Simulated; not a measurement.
# AlGaN₂ films: biaxial stress and wafer bow

Plane-wave DFT, LDA, scalar-relativistic PAW potentials, cutoff 420 eV, no spin-orbit coupling; no spin polarisation. AlGaN₂ in space group P3m1, a structure that wasn't matched to a measured phase, strained equally along a and b of the conventional cell, with c and the atoms relaxed within the symmetry (a film with c along the normal). Stress is the in-plane mean, tension positive.

| strain (%) | stress (GPa) | E − E(0) (meV/atom) |
| --- | --- | --- |
| -6.0 | -34.57 | 126.1 |
| -4.0 | ? | 53.9 |
| -2.0 | -10.04 | 12.9 |
| +0.0 | 0.03 | 0.0 |
| +2.0 | 8.71 | 12.0 |
| +4.0 | 16.03 | 45.6 |
| +6.0 | 22.03 | 97.6 |

Task: Fit the stress, get the biaxial modulus and predict the missing row.

Result: A parabola through the given rows is σ = 0.03 + 4.712 ε -0.1751 ε² GPa (ε in %), so M = dσ/dε = 471 GPa at zero. It predicts -21.62 GPa at -4.0 %; the run gave -21.54 GPa. The miss is 0.08 GPa, so the fit holds. The negative square term means that the film is stiffer in compression than in tension. The energies check it: E/V = Mε² at small strain, and a cubic fit with V = 10.64 Å³/atom gives M = 468 GPa, in agreement.

Task: How much does a 50 nm film at +0.2 % strain bow a 300 mm Si(001) wafer 775 μm thick?

Result: The fit, without its small constant, gives σ = 0.94 GPa. Stoney's formula, κ = 6σt_f/(M_s t_s²) with M_s = 180.5 GPa for Si(001) (literature), gives |κ| = 2.60×10⁻³ m⁻¹ and a bow κr²/2 = 29.3 μm at r = 150 mm, with the film side concave (tension pulls the edges up). This assumes a single-crystal or fully textured, unrelaxed film at 0 K.

Cost: about 12 core-minutes for the runs cited, on Intel Xeon Processor @ 2.50GHz (Skylake/Cascade Lake) (shared hosts).

The film resists in-plane strain strongly and asymmetrically: at equal strain, compression costs more energy and produces a larger stress than tension. This stiffness is typical of III-nitrides, whose short, polar covalent bonds resist both stretching and bending of the tetrahedral network. The asymmetry reflects bond anharmonicity, since repulsion steepens as atoms are pushed together while the restoring force softens as they are pulled apart. Relaxation along c relieves part of the load, so the modulus describes a film with a free surface rather than one clamped in all directions.

At the small strain used for the wafer, this nonlinearity hardly matters, and the bow is governed by the modulus near zero strain. In-plane rotation of c-oriented domains wouldn't change that modulus, because the trigonal basal plane is elastically isotropic under equal biaxial strain. The successful prediction at -4.0 % supports interpolation within the sampled range, but the smooth curve doesn't establish that a real film would survive the larger strains without cracking or forming dislocations.
